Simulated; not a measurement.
# SrHg: trial inputs

Aim: change settings of a sound input for SrHg at random, sound and unsound, see how each run ends, and step back from each failure until it runs.

Computed with an electronic-structure code (DFT PBE, scalar-relativistic, plane waves, PAW for the reference; the trials change it, as their inputs show, unless a step's input says otherwise).

12 further runs of the same task are left out: 2 for a known fault of the program, 3 that didn't finish, 7 set aside as unsound or not needed.

## (1) The structure to begin with

It takes space group Pm-3m (No. 221, cubic). The conventional cell has a = 3.963 Å, b = 3.963 Å, c = 3.963 Å, α = 90.00°, β = 90.00°, γ = 90.00°. Sr (site symmetry m-3m) is surrounded by 8 Hg at 3.43 Å. Hg (site symmetry m-3m) has 8 Sr at 3.43 Å as nearest neighbours.

Coordinates:

```
CELL_PARAMETERS angstrom
3.96300 0.00000 0.00000
0.00000 3.96300 0.00000
0.00000 0.00000 3.96300
ATOMIC_POSITIONS crystal
Sr 0.50000 0.50000 0.50000
Hg 0.00000 0.00000 0.00000
```

The structure comes from the Materials Project (structure only); it is used as listed.

## (2) The reference input

input.yaml reads:

```yaml
crystal:
  lattice:
    - [3.96299693, 0.0, 0.0]
    - [0.0, 3.96299693, 0.0]
    - [0.0, 0.0, 3.96299693]
  atoms:
    - { symbol: Sr, position: [0.5, 0.5, 0.5] }
    - { symbol: Hg, position: [0.0, 0.0, 0.0] }
basis:
  ecutwfc: 420
kpoints:
  mp_grid: { grid: [4, 4, 4] }
hamiltonian:
  xc: pbe
scf:
  occupations: { method: gaussian, width: 0.1 }
output:
  forces: true
  stress: true
  eigenvalues: true
```

It was run beforehand and gave: -8679.3494 eV/atom at zero smearing, pressure 1.59 GPa, largest force 0.000 eV/Å, no gap on the mesh, in 6 SCF cycles and 1.7 s.

These settings were drawn at random to show what each does; none of the numbers is a converged property of the crystal. Energies are extrapolated to zero smearing. Many trials also carry a cap on SCF cycles, which stays when other changes are undone.

## (3) Trial 1

Changes to input.yaml since step 2:

```diff
@@ -8,2 +8,3 @@
     - { symbol: Hg, position: [0.0, 0.0, 0.0] }
+total_charge: -1
 basis:
@@ -12,2 +13,3 @@
   mp_grid: { grid: [4, 4, 4] }
+  band_path: { path: [VBM, CBM], npoints: 5 }
 hamiltonian:
```

Command:

```sh
> dft run input.yaml --threads 1 --pin off --max-ram 1331MiB --backend cpu --events-out ev --progress --plain --runs-dir out
```

The program printed, cut to the lines that bear on the results:

```text
Warning: RAYON_NUM_THREADS=1 ignored (pool sized by the plan → 1); use --threads N
[...]
Pseudopotentials: kind: paw
Pseudopotential: Sr, paw, valence charge 10, recommended cutoff 420 eV (normal), Sr.paw
Pseudopotential: Hg, paw, valence charge 20, recommended cutoff 420 eV (normal), Hg.paw
Functional definition: PBE
[...]
Crystal: 2 atoms, lattice volume = 62.240 Å³
Basis set: ecut = 420 eV, 1213 PW (Γ), exchange–correlation on 54×54×54 points (8 copies of the dense FFT grid, shifted against one another)
Bands: 20, of which v1, the nominal top of the filled ones, is band 16 counted from 1 (15 counted from 0)
Symmetry: 48 space group operations
Space group: Pm-3m (ITA 221), of the structure as read, at distance tolerance 4.0e-5 Å
k-points: 10 of 64
[...]
SCF iter   1: F=—  HF=-17352.660395 eV  |F-HF|=—  |Δ(HF+E_count)|=         —  Δρ=1.45e-1  dr2=1.82e1  ethr=1.77e-3  ⟨swp⟩=6.2  Hψ=1060  notcnv=0
[...]
SCF iter   8: F=-17347.884195 eV  HF=-17347.884195 eV  |F-HF|=2.51e-8  |Δ(HF+E_count)|=   4.45e-8  Δρ=9.77e-6  dr2=7.05e-8  ethr=3.23e-10  ⟨swp⟩=6.6  Hψ=1186  notcnv=0
[...]
NSCF: frozen V_eff on 20 k-points
NSCF: frozen V_eff on 20 k-points
NSCF: frozen V_eff on 20 k-points
NSCF: frozen V_eff on 20 k-points
NSCF: frozen V_eff on 3 k-points
NSCF: frozen V_eff on 4 k-points
NSCF: frozen V_eff on 14 k-points
NSCF: frozen V_eff on 10 k-points
NSCF: frozen V_eff on 20 k-points
NSCF: frozen V_eff on 5 k-points
NSCF: frozen V_eff on 17 k-points
NSCF: frozen V_eff on 17 k-points
NSCF: frozen V_eff on 17 k-points
NSCF: frozen V_eff on 17 k-points
NSCF: frozen V_eff on 17 k-points
NSCF: frozen V_eff on 17 k-points
NSCF: frozen V_eff on 17 k-points
NSCF: frozen V_eff on 17 k-points
NSCF: frozen V_eff on 5 k-points
NSCF: frozen V_eff on 9 k-points
NSCF: frozen V_eff on 5 k-points
WARN: the band path's VBM lies 2.735 eV over its CBM: any gap on the run's own k-points comes from their sampling
NSCF: frozen V_eff on 6 k-points
SCF converged after 8 iterations
Free energy (F): -17347.884195 eV
[...]
E sigma→0 (E₀):  -17347.873428 eV
Entropy (-TS):   -0.021534 eV (-10.767 meV/atom)
Fermi energy:    10.792320 eV
[...]
--- Forces (eV/Å), atoms counted from 1 ---
  atom   1  Sr     0.00000000    -0.00000000     0.00000000
  atom   2  Hg     0.00000000    -0.00000000     0.00000000
[...]
--- Stress (GPa, compression-positive) ---
       -5.952152      -0.000000       0.000000
        0.000000      -5.952152       0.000000
        0.000000       0.000000      -5.952152
  P = ⅓ Tr σ = -5.9522 GPa (-59.522 kbar)
--- Band table (eV; the first three rows and the last of 10) ---
  k-point 0: bands = ["-104.9610", "-53.3633", "-53.3633", "-53.3633", "-25.3990", "-7.3685", "-7.3685", "-7.3685", "2.9308", "2.9308", "3.2688", "3.2688", "3.2688", "3.3451", "11.7166", "11.7166", "14.2256", "14.2256", "14.2256", "15.6558"]
[...]
```

It took 16 s on 1 thread of an x86-64 CPU, shared host; peak memory 0.31 GiB.

The run converges in 8 SCF iterations on 10 irreducible k-points: pressure -5.95 GPa (with the neutralising background of the charged cell), no gap on the mesh.

## (4) Trial 2

Changes to input.yaml since step 2:

```diff
@@ -12,2 +12,3 @@
   mp_grid: { grid: [4, 4, 4] }
+  band_path: { path: [[0, 0, 0], [0.5, 0, 0], [0.5, 0.5, 0.5]], npoints: 4 }
 hamiltonian:
@@ -15,3 +16,10 @@
 scf:
-  occupations: { method: gaussian, width: 0.1 }
+  occupations: { method: fermi_dirac, width: 0.023 }
+  mixing:
+    algorithm: broyden
+    beta: 0.92
+    ndim: 20
+    preconditioner: kerker_dos
+  initial_density: { chi_scale: 0, normalization: atom }
+  max_iter: 96
 output:
```

Command:

```sh
> dft run input.yaml --threads 1 --pin off --max-ram 1331MiB --backend cpu --events-out ev --progress --plain --runs-dir out
```

The program printed, cut to the lines that bear on the results:

```text
Warning: RAYON_NUM_THREADS=1 ignored (pool sized by the plan → 1); use --threads N
[...]
Pseudopotentials: kind: paw
Pseudopotential: Sr, paw, valence charge 10, recommended cutoff 420 eV (normal), Sr.paw
Pseudopotential: Hg, paw, valence charge 20, recommended cutoff 420 eV (normal), Hg.paw
Functional definition: PBE
[...]
Crystal: 2 atoms, lattice volume = 62.240 Å³
Basis set: ecut = 420 eV, 1213 PW (Γ), exchange–correlation on 54×54×54 points (8 copies of the dense FFT grid, shifted against one another)
Bands: 19, of which v1, the nominal top of the filled ones, is band 15 counted from 1 (14 counted from 0)
Symmetry: 48 space group operations
Space group: Pm-3m (ITA 221), of the structure as read, at distance tolerance 4.0e-5 Å
k-points: 10 of 64
[...]
SCF iter   1: F=—  HF=-17358.915000 eV  |F-HF|=—  |Δ(HF+E_count)|=         —  Δρ=2.93e-2  dr2=7.91e-1  ethr=3.10e-3  ⟨swp⟩=6.7  Hψ=999  notcnv=0
[...]
SCF converged after 8 iterations
Stability not checked: this state was not tested for a lower state beside it, because the mixer in use, unlike msr1, does not test its closes by its own steps (another_mixer; see scf.mixing.algorithm and scf.lower_state_search)
Free energy (F): -17358.699583 eV
[...]
E sigma→0 (E₀):  -17358.697320 eV
Entropy (-TS):   -0.004526 eV (-2.263 meV/atom)
Fermi energy:    10.501502 eV
[...]
--- Forces (eV/Å), atoms counted from 1 ---
  atom   1  Sr     0.00000000     0.00000000     0.00000000
  atom   2  Hg    -0.00000000     0.00000000    -0.00000000
[...]
--- Stress (GPa, compression-positive) ---
        1.593569       0.000000       0.000000
        0.000000       1.593569       0.000000
        0.000000       0.000000       1.593569
  P = ⅓ Tr σ = 1.5936 GPa (15.936 kbar)
--- Band table (eV; the first three rows and the last of 10) ---
  k-point 0: bands = ["-104.7898", "-53.2055", "-53.2055", "-53.2055", "-25.3422", "-7.2777", "-7.2777", "-7.2777", "3.1282", "3.1282", "3.4571", "3.4571", "3.4571", "3.6909", "12.0654", "12.0654", "14.5778", "14.5778", "14.5778"]
[...]
```

Run time: 3.1 s. Hardware: 1 thread of an x86-64 CPU, shared host; peak memory 0.28 GiB.

The run converges in 8 SCF iterations on 10 irreducible k-points: energy 0.74 meV per atom above the reference, pressure 1.59 GPa, no gap on the mesh.

## (5) Trial 3

Changes to input.yaml since step 2:

```diff
@@ -16,2 +16,3 @@
   occupations: { method: gaussian, width: 0.1 }
+  self_checks: high
 output:
```

Command:

```sh
> dft run input.yaml --threads 1 --pin off --max-ram 1331MiB --backend cpu --events-out ev --progress --plain --runs-dir out
```

The program printed, cut to the lines that bear on the results:

```text
Warning: RAYON_NUM_THREADS=1 ignored (pool sized by the plan → 1); use --threads N
[...]
Pseudopotentials: kind: paw
Pseudopotential: Sr, paw, valence charge 10, recommended cutoff 420 eV (normal), Sr.paw
Pseudopotential: Hg, paw, valence charge 20, recommended cutoff 420 eV (normal), Hg.paw
Functional definition: PBE
[...]
Crystal: 2 atoms, lattice volume = 62.240 Å³
Basis set: ecut = 420 eV, 1213 PW (Γ), exchange–correlation on 54×54×54 points (8 copies of the dense FFT grid, shifted against one another)
Bands: 19, of which v1, the nominal top of the filled ones, is band 15 counted from 1 (14 counted from 0)
Symmetry: 48 space group operations
Space group: Pm-3m (ITA 221), of the structure as read, at distance tolerance 4.0e-5 Å
k-points: 10 of 64
[...]
SCF iter   1: F=—  HF=-17358.699587 eV  |F-HF|=—  |Δ(HF+E_count)|=         —  Δρ=1.11e-3  dr2=1.07e-3  ethr=1.77e-3  ⟨swp⟩=6.2  Hψ=982  notcnv=0
[...]
SCF iter   6: F=-17358.702605 eV  HF=-17358.702605 eV  |F-HF|=5.82e-10  |Δ(HF+E_count)|=   5.95e-8  Δρ=3.35e-6  dr2=5.27e-9  ethr=3.33e-10  ⟨swp⟩=7.4  Hψ=947  notcnv=0
[...]
SCF converged after 6 iterations
Free energy (F): -17358.702605 eV
[...]
E sigma→0 (E₀):  -17358.698793 eV
Entropy (-TS):   -0.007623 eV (-3.811 meV/atom)
Fermi energy:    10.540262 eV
[...]
--- Forces (eV/Å), atoms counted from 1 ---
  atom   1  Sr     0.00000000    -0.00000000    -0.00000000
  atom   2  Hg     0.00000000    -0.00000000    -0.00000000
[...]
--- Stress (GPa, compression-positive) ---
        1.593746       0.000000       0.000000
        0.000000       1.593746       0.000000
        0.000000       0.000000       1.593746
  P = ⅓ Tr σ = 1.5937 GPa (15.937 kbar)
--- Band table (eV; the first three rows and the last of 10) ---
  k-point 0: bands = ["-104.7894", "-53.2052", "-53.2052", "-53.2052", "-25.3428", "-7.2783", "-7.2783", "-7.2783", "3.1285", "3.1285", "3.4574", "3.4574", "3.4574", "3.6910", "12.0652", "12.0652", "14.5779", "14.5779", "14.5779"]
[...]
```

Wall time 2.3 s (1 thread of an x86-64 CPU, shared host); peak memory 0.3 GiB.

The run converges in 6 SCF iterations on 10 irreducible k-points: the reference's energy to 0.01 meV per atom, pressure 1.59 GPa, no gap on the mesh.

## (6) Trial 4

input.yaml reads:

```yaml
crystal:
  lattice:
    - [3.96299693, 0.0, 0.0]
    - [0.0, 3.96299693, 0.0]
    - [0.0, 0.0, 3.96299693]
  atoms:
    - { symbol: Sr, position: [0.958, 0.535, 0.828] }
    - { symbol: Hg, position: [0.458, 0.035, 0.328] }
basis:
  ecutwfc: 600
kpoints:
  mp_grid: { grid: [4, 4, 4] }
hamiltonian:
  xc: pbe
scf:
  occupations: { method: gaussian, width: 0.24 }
output:
  forces: true
  stress: true
  eigenvalues: true
```

Command:

```sh
> dft run input.yaml --threads 1 --pin off --max-ram 1331MiB --backend cpu --events-out ev --progress --plain --runs-dir out
```

The program printed:

```text
Warning: RAYON_NUM_THREADS=1 ignored (pool sized by the plan → 1); use --threads N
Engine: dft, x86_64-unknown-linux-gnu
Pseudopotentials: kind: paw
Pseudopotential: Sr, paw, valence charge 10, recommended cutoff 420 eV (normal), Sr.paw
Pseudopotential: Hg, paw, valence charge 20, recommended cutoff 420 eV (normal), Hg.paw
Functional definition: PBE
  parameter kappa = 0.804
  parameter beta = 0.06672455060314922
  exchange = pbe_x(kappa = kappa, mu = beta*pi^2/3)
  correlation = pbe_c(beta = beta)
Crystal: 2 atoms, lattice volume = 62.240 Å³
Basis set: ecut = 600 eV, 2103 PW (Γ), exchange–correlation on 64×64×64 points (8 copies of the dense FFT grid, shifted against one another)
Bands: 19, of which v1, the nominal top of the filled ones, is band 15 counted from 1 (14 counted from 0)
Symmetry: 48 space group operations
Space group: Pm-3m (ITA 221), of the structure as read, at distance tolerance 4.0e-5 Å
k-points: 10 of 64
Non-local potential: Sr, projectors of the file, l = 0: 3, l = 1: 2, l = 2: 2
Non-local potential: Hg, projectors of the file, l = 0: 3, l = 1: 2, l = 2: 2, l = 3: 1
PAW form: soft (Blöchl's): semilocal exchange-correlation on the pseudo side does not see the compensation charge
PAW one-centre angular grid: Sr, 110 points (default); XC on 64 Gauss nodes
PAW one-centre angular grid: Hg, 590 points (default); XC on 64 Gauss nodes
Initial density: superposition of atomic densities (neutral atoms: chi_scale 0, normalization atom), corrected by the library's trained network
Initial wavefunctions: pseudopotential atomic-orbital guess
Functional: x = pbe(κ = 0.804, μ = 0.2195149727645171), c = pbe(β = 0.06672455060314922)
SCF iter   1: F=—  HF=-17358.713841 eV  |F-HF|=—  |Δ(HF+E_count)|=         —  Δρ=1.00e-3  dr2=9.57e-4  ethr=1.77e-3  ⟨swp⟩=6.0  Hψ=965  notcnv=0
preconditioner: auto → Resta (q_TF=auto, 2.416 Å⁻¹)  ε∞=4.1  [insulator: Δε(μ)=0.491 eV  Ē_g=12.024 eV  σ=0.240 eV  W_gap=0.83  n_scr=18 (ndim 8)  ℏωp=21.0 eV  f_vac=0.000  D(μ)=1.01/eV (n_scr^D=6)  ε∞_Penn≈4.1]
SCF iter   2: F=—  HF=-17358.716862 eV  |F-HF|=—  |Δ(HF+E_count)|=   3.02e-3  Δρ=5.63e-4  dr2=1.55e-4  ethr=3.19e-6  ⟨swp⟩=3.1  Hψ=518  notcnv=0
SCF iter   3: F=—  HF=-17358.716988 eV  |F-HF|=—  |Δ(HF+E_count)|=   1.26e-4  Δρ=2.39e-4  dr2=4.01e-5  ethr=5.18e-7  ⟨swp⟩=2.0  Hψ=329  notcnv=0
SCF iter   4: F=—  HF=-17358.717018 eV  |F-HF|=—  |Δ(HF+E_count)|=   3.06e-5  Δρ=7.74e-5  dr2=5.48e-6  ethr=1.34e-7  ⟨swp⟩=2.0  Hψ=210  notcnv=0
iter 5 did not close the SCF: its close was put off for the readings that it lacked (scf_convergence_deferred on its scf_iter line)
SCF iter   5: F=-17358.717019 eV  HF=-17358.717019 eV  |F-HF|=7.76e-8  |Δ(HF+E_count)|=   3.68e-7  Δρ=1.37e-5  dr2=7.47e-8  ethr=1.83e-8  ⟨swp⟩=2.0  Hψ=260  notcnv=0
SCF iter   6: F=-17358.717019 eV  HF=-17358.717019 eV  |F-HF|=1.39e-9  |Δ(HF+E_count)|=   1.03e-7  Δρ=1.69e-6  dr2=1.05e-9  ethr=2.49e-10  ⟨swp⟩=4.9  Hψ=965  notcnv=0
SCF 1 converged in 6 iterations: F = -17358.717019 eV  dr2 = 1.05e-9
SCF converged after 6 iterations
Free energy (F): -17358.717019 eV
Harris-Foulkes:  -17358.717019 eV  (|F-HF|=1.39e-9)
Internal energy: -17358.687878 eV  (E = F + TS)
E sigma→0 (E₀):  -17358.702448 eV
Entropy (-TS):   -0.029140 eV (-14.570 meV/atom)
Fermi energy:    10.648015 eV
--- Per-component energies (eV) ---
  E_band       = -559.209947
  E_kinetic    = 849.320358
  E_local      = -3801.156577  (includes V_loc(G=0)·N_el)
  E_nonlocal   = 272.635418
  E_hartree    = 1513.508593
  E_xc         = -394.478846
  E_vxc        = -425.288683  (∫ρ·V_xc dr)
  E_paw        = -12638.398969  (= ΣΔE_a)
  E_vpaw       = -481.737572  (= ΣTr[D̂ρ^β])
  E_aug_tail   = 0.000210  (compensation charges beyond the density's cutoff)
  E_ewald      = -3160.118065
  E_smearing   = -0.029140  (= −TS)
  E_closure    = 0.000000  (closes the sum)
  Σ components = -17358.717019   (vs F -17358.717019, Δ=0.00e0)
--- Forces (eV/Å), atoms counted from 1 ---
  atom   1  Sr    -0.00000000    -0.00000000    -0.00000000
  atom   2  Hg    -0.00000000     0.00000000    -0.00000000
  max |Σ_I F_I| component: 7.67e-27 eV/Å
--- Stress (GPa, compression-positive) ---
        1.545258      -0.000000       0.000000
       -0.000000       1.545258       0.000000
        0.000000       0.000000       1.545258
  P = ⅓ Tr σ = 1.5453 GPa (15.453 kbar)
--- Band table (eV; the first three rows and the last of 10) ---
  k-point 0: bands = ["-104.7954", "-53.2086", "-53.2086", "-53.2086", "-25.3412", "-7.2770", "-7.2770", "-7.2770", "3.1278", "3.1278", "3.4566", "3.4566", "3.4566", "3.6912", "12.0667", "12.0667", "14.5775", "14.5775", "14.5775"]
  k-point 1: bands = ["-104.7954", "-53.2090", "-53.2086", "-53.2086", "-25.3343", "-7.4096", "-7.2682", "-7.2682", "3.1607", "3.2753", "3.4239", "3.4239", "3.4700", "4.4225", "10.3577", "12.1016", "13.3533", "13.3533", "14.4012"]
  k-point 2: bands = ["-104.7954", "-53.2094", "-53.2086", "-53.2086", "-25.3273", "-7.5371", "-7.2593", "-7.2593", "3.1941", "3.3922", "3.3922", "3.4080", "3.4835", "5.8017", "7.9896", "12.1401", "12.7051", "12.7051", "15.7515"]
  k-point 9: bands = ["-104.7953", "-53.2093", "-53.2093", "-53.2093", "-25.3012", "-7.4624", "-7.4624", "-7.4624", "3.2874", "3.2874", "3.2874", "3.6967", "3.6967", "8.0090", "9.6059", "9.6059", "9.6059", "15.7296", "15.7296"]
```

Run time: 2.9 s. Hardware: 1 thread of an x86-64 CPU, shared host; peak memory 0.33 GiB.

The run converges in 6 SCF iterations on 10 irreducible k-points: energy 1.83 meV per atom below the reference, pressure 1.55 GPa, no gap on the mesh.

## (7) Trial 5

input.yaml reads:

```yaml
crystal:
  lattice:
    - [3.96299693, 0.0, 0.0]
    - [0.0, 3.96299693, 0.0]
    - [0.0, 0.0, 3.96299693]
  atoms:
    - { symbol: Sr, position: [0.5, 0.5, 0.5] }
    - { symbol: Hg, position: [0.0, 0.0, 0.0], spin: 2.0 }
basis:
  ecutwfc: 170
kpoints:
  mp_grid: { grid: [2, 2, 2] }
hamiltonian:
  xc: lda
  dispersion: none
scf:
  occupations: { method: cold, width: 0.055 }
  lower_state_search: "off"
output:
  forces: true
  stress: true
  eigenvalues: true
  populations: true
magnetization:
  spin_polarized: true
relax:
  adjacent_minimum: "off"
  f_tol: 0.007
  max_steps: 10
```

Command:

```sh
> dft run input.yaml --threads 1 --pin off --max-ram 1331MiB --backend cpu --events-out ev --progress --plain --runs-dir out
```

The program printed, cut to the lines that bear on the results:

```text
Warning: basis.ecutwfc = 170 eV is below the records' recommended 420 eV, and the density's cutoff is lower with it unless basis.ecutrho_ratio is high enough to keep the records' density cutoff: compare with a run at a higher cutoff
Warning: output.stress: scf.convergence.dr2_threshold = 1e-7 eV (the SCF's general default) is looser than the 2e-10 eV advised for a printed stress (1e-10 eV for each atom of the cell: 2). What an SCF threshold leaves in a stress goes as its square root, and in the free energy as the [...]
Warning: RAYON_NUM_THREADS=1 ignored (pool sized by the plan → 1); use --threads N
[...]
Pseudopotentials: kind: paw
Pseudopotential: Sr, paw, valence charge 10, recommended cutoff 420 eV (normal), Sr.paw
Pseudopotential: Hg, paw, valence charge 20, recommended cutoff 420 eV (normal), Hg.paw
Functional definition: SPW92
[...]
Crystal: 2 atoms, lattice volume = 62.240 Å³
Basis set: ecut = 170 eV, 305 PW (Γ)
Bands: 20, of which v1, the nominal top of the filled ones, is band 15 counted from 1 (14 counted from 0)
Symmetry: 48 space group operations
[...]
Free energy (F): -16937.385866 eV
[...]
E sigma→0 (E₀):  -16937.384185 eV
Entropy (-TS):   -0.005045 eV (-2.523 meV/atom)
Fermi energy:    10.503798 eV
[...]
--- Forces (eV/Å), atoms counted from 1 ---
  atom   1  Sr     0.00000000    -0.00000000    -0.00000000
  atom   2  Hg     0.00000000     0.00000000    -0.00000000
[...]
--- Stress (GPa, compression-positive) ---
       -3.941241       0.000000       0.000000
       -0.000000      -3.941241       0.000000
        0.000000       0.000000      -3.941241
  P = ⅓ Tr σ = -3.9412 GPa (-39.412 kbar)
--- Band table (eV; the first three rows and the last of 8) ---
  k-point 0 ↑: bands = ["-112.3774", "-58.4104", "-58.4104", "-58.4104", "-25.9618", "-7.6077", "-7.6077", "-7.6077", "2.2635", "2.2635", "2.5695", "2.5695", "2.5695", "3.2999", "12.0276", "12.0276", "14.7387", "14.7387", "14.7387", "15.8385"]
[...]
--- Relaxed structure (1 steps of the walk, 1 accepted, 0 SCFs on fresh bases) ---
  F+E_penalty+E_count = -16937.38586621 eV   max|allowed force component| = 4.502e-25 eV/Å
  atoms:
    - { symbol: Sr, position: [0.49999999999999994, 0.49999999999999994, 0.49999999999999994] }
    - { symbol: Hg, position: [0.0, 0.0, 0.0] }
--- Löwdin populations: 2 sites ---
  site symbol       q [e]    m [muB]
     0     Sr      8.8606     0.0015
     1     Hg     19.7858    -0.0010
  spilling = 0.045121 (of n_electrons = 30.000000)
```

Run time: 1.8 s. Hardware: 1 thread of an x86-64 CPU, shared host; peak memory 0.28 GiB.

The relaxation ends after 1 steps and 12 SCF iterations, 0.00 meV per atom under its start, at 31.12 Å³/atom: pressure -3.94 GPa, no gap on the mesh, cell moment 0.50 μB. It warns that the cutoff lies under the recommended one.

(Continued in part 2 of 2.)
